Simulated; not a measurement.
## Ba4LaTiNb3O15: do the settings matter for the field gradients?

Cell: a computed structure from the Materials Project (it need not be an observed phase), taken as it stands.

```cif
data_structure
_symmetry_space_group_name_H-M 'P 1'
_symmetry_Int_Tables_number 1
_cell_length_a 5.8158
_cell_length_b 5.8158
_cell_length_c 11.6940
_cell_angle_alpha 90.000
_cell_angle_beta 90.000
_cell_angle_gamma 120.000
_cell_volume 342.54
loop_
_atom_site_label
_atom_site_type_symbol
_atom_site_fract_x
_atom_site_fract_y
_atom_site_fract_z
_atom_site_occupancy
Ba1 Ba 0.66667 0.33333 0.79115 1
Ba2 Ba 0.00000 0.00000 0.20364 1
Ba3 Ba 0.66667 0.33333 0.41661 1
Ba4 Ba 0.33333 0.66667 0.99888 1
La5 La 0.00000 0.00000 0.55102 1
Ti6 Ti 0.00000 0.00000 0.88404 1
Nb7 Nb 0.66667 0.33333 0.09712 1
Nb8 Nb 0.33333 0.66667 0.31850 1
Nb9 Nb 0.33333 0.66667 0.68140 1
O10 O 0.00289 0.50145 0.60689 1
O11 O 0.49855 0.50145 0.60689 1
O12 O 0.49855 0.99711 0.60689 1
O13 O 0.66770 0.83385 0.40070 1
O14 O 0.16615 0.83385 0.40070 1
O15 O 0.16615 0.33230 0.40070 1
O16 O 0.99930 0.49965 0.20331 1
O17 O 0.50035 0.49965 0.20331 1
O18 O 0.50035 0.00070 0.20331 1
O19 O 0.67600 0.83800 0.80478 1
O20 O 0.16200 0.83800 0.80478 1
O21 O 0.16200 0.32400 0.80478 1
O22 O 0.83188 0.16812 0.00352 1
O23 O 0.83188 0.66377 0.00352 1
O24 O 0.33623 0.16812 0.00352 1
```

Sites (sets of like atoms) are named by element and the number of their first atom in this list.

Reference run. Method: Kohn–Sham DFT, PBE, plane waves and PAW, scalar-relativistic, 420 eV cutoff, Γ-centred 5×5×2 k-points, Fermi–Dirac smearing 0.02 eV.

Problem. The input is changed as follows: `basis.ecutwfc`: not typed → 29.4 Ry. What happens to V_zz (10²¹ V/m²) and η?

Solution. 

```csv
site,atom,V_zz reference,η reference,V_zz changed,η changed
Ba1,1,-2.78,0.00,-2.78,0.00
Ba4,4,-0.52,0.00,-0.52,0.00
La,5,-5.49,0.00,-5.49,0.00
Ti,6,2.23,0.00,2.22,0.00
Nb7,7,0.80,0.00,0.80,0.00
Nb8,8,3.14,0.00,3.13,0.00
Nb9,9,5.66,0.00,5.65,0.00
O10,10,-2.71,0.92,-2.71,0.92
O13,13,-1.97,0.31,-1.97,0.32
O16,16,2.48,0.13,2.47,0.13
O19,19,2.08,0.42,2.07,0.42
O22,22,1.76,0.03,1.75,0.03
```

No V_zz moves by more than 0.01. The table leaves out 2 of the 14 sites, with |V_zz| up to 2.41; their tensors move by 0.01 at most along any direction. The statements above cover all sites. SCF iterations: 7 and 7. New warnings: cutoff below recommended. In the changed run the cutoff of 400 eV lies below the one recommended for these PAW files, yet the gradients stay close to the reference.

On the reference run: The largest force is 0.5 eV/Å, so the atoms aren't at the calculated equilibrium and relaxing them would move these values. Without spin–orbit coupling (the program notes it for Ba, La and Nb) the gradients can shift by some per cent, and by up to a factor of two, as the program warns.

Cost: of two timed runs behind this (inputs of 24 atoms), the shorter took 38 s of wall time and the longer 41 s, on one thread of Intel Xeon 6975P-C (Granite Rapids). Launch command: `dft run input.yaml --threads 1 --pin off --max-ram 2560MiB --backend cpu --events-out ev --progress --plain --runs-dir out`. The hosts were shared, so the times are rough. The program was a development build.
